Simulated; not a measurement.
Stress against strain in Ti

```
CELL_PARAMETERS angstrom
-1.64100 1.64100 1.64100
1.64100 -1.64100 1.64100
1.64100 1.64100 -1.64100
ATOMIC_POSITIONS crystal
Ti 0.00000 0.00000 0.00000
```

Structure: COD 9012924, as refined from experiment and not relaxed.

Method: DFT, PBE, all-electron LAPW, scalar-relativistic.

Numerical set-up: a Γ-centred 14×14×14 k mesh, Fermi–Dirac smearing of 0.05 eV, basis error target 0.25 meV/atom, no spin polarisation.

The strain is applied along the Cartesian axes of the cell as listed (the other components stay zero). Fractional coordinates are held (clamped ions).

σ is the change of stress from the unstrained cell, whose pressure is -2.40 GPa (positive in compression); in σ tension is positive, so slopes are stress–strain coefficients at that pressure. In a metal the k mesh adds noise.

Only quantities that a quadratic follows smoothly over the whole series are listed; rougher ones are left out.

| εxx = εyy | σzz (GPa) | σxx (GPa) |
| --- | --- | --- |
| -0.0300 | -7.07 | -6.42 |
| -0.0100 | -2.22 | -1.94 |
| 0.0000 | 0.00 | 0.00 |
| 0.0100 | 2.10 | 1.78 |
| 0.0200 | 4.03 | 3.42 |
| 0.0300 | 5.82 | 4.92 |

**Question.** Fit the series and read off the stiffness at zero strain.

**Answer.** Least-squares fits y = p0 + p1 x + p2 x² to the rows give σzz (GPa): p1 = 215, p2 = -700; σxx (GPa): p1 = 189, p2 = -840. So 2 C12 = 215 GPa and C11 + C12 = 189 GPa.

**Question.** One run, at εxx = εyy = -0.0200, is withheld. Predict its row.

**Answer.** The fits give -4.57, -4.11; the run gave -4.55, -4.09.

Cost: 7 timed runs behind this needed 7.4 to 11 s of wall time each (median 8.4 s), on one thread of Intel Xeon 6975P-C (Granite Rapids) or Intel Xeon Platinum 8488C (Sapphire Rapids), where recorded. Launch command of the longest: `dft run input.yaml --threads 1 --pin off --max-ram 3072MiB --backend cpu --events-out ev --progress --plain --runs-dir out`. Some hosts were shared, so the times are rough. The program was a development build.
